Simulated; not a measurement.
## AlGaAs2: moving Ga off its site

AlGaAs2, R3m, a = 4.012 Å, c = 19.651 Å. The structure is a Materials Project entry; whether it is the stable form wasn't checked. The program: r2SCAN, PAW, 500 eV, Γ-centred 12×12×12 mesh on 4 atoms, Gaussian smearing 0.05 eV; no spin polarisation.

```
CELL_PARAMETERS angstrom
2.00591 1.15811 6.55025
-2.00591 1.15811 6.55025
0.00000 -2.31622 6.55025
ATOMIC_POSITIONS crystal
Al 0.99970 0.99970 0.99970
Ga 0.50021 0.50021 0.50021
As 0.12486 0.12486 0.12486
As 0.62523 0.62523 0.62523
```

Atom 2 (Ga) moves by x along the unit vector (0.000, 0.000, 1.000), with its periodic images; all else is held. y is the free energy of the cell over the start, F the force along the path summed over the moved atoms.

| x (Å) | y (meV) | F (eV/Å) |
| --- | --- | --- |
| -0.2000 | 179.4 | 1.62 |
| -0.1333 | 85.0 | 1.19 |
| -0.0667 | 22.6 | 0.66 |
| 0.0000 | 0.0 | 0.00 |
| 0.0667 | 26.2 | -0.81 |
| 0.1333 | ? | ? |
| 0.2000 | 267.0 | -2.94 |

Fit y = c2 x² + c3 x³ + c4 x⁴ to the energies of the other rows, give the force constant, and predict energy and force of the missing row.

Least squares on the rows shown. y = 5463.5 x² + 5476.3 x³ + 2910.0 x⁴. The force constant is 2 c2 = 10.9 eV/Å² (for all images moving together, not for a lone atom). The force −dy/dx at the missing row is -1.78 eV/Å (computed -1.77). At x = 0.1333 the fit asked for gives 111.0 meV. The run gave 111.1 meV, so the fit is 0.1 meV too low, within the rms miss on the fitted rows (0.1 meV).

Ga sits in a single, clearly anharmonic well along this line: the energy rises to 267.0 meV at the positive end but only to 179.4 meV at the negative end. The asymmetry follows from the tetrahedral site. One Ga–As bond points along the positive direction, so a positive shift compresses it head-on, into the steep repulsive part of the bond potential. A negative shift stretches that bond and compresses the other three only obliquely, which costs less.

The positive cubic term is therefore mainly a property of tetrahedral bonding without an inversion centre, and probably owes little to the Al/Ga ordering; a similar term is expected for Ga in zinc-blende GaAs along the same kind of axis. The curve gives no sign of an off-centre minimum for this displacement. The force constant doesn't by itself give an optical phonon frequency, since in the true modes Al and As move as well.

Run times: 7 of the runs behind this (r2SCAN single point; inputs of 4 atoms) took 66 s to 1.7 min of wall time each (median 71 s), on one thread of Intel Xeon at 2.7 GHz. Launch command: `dft run input.yaml --threads 1 --pin off --max-ram 2560MiB --backend cpu --events-out ev --progress --plain --runs-dir out`. The hosts were shared, and the program was a development build.
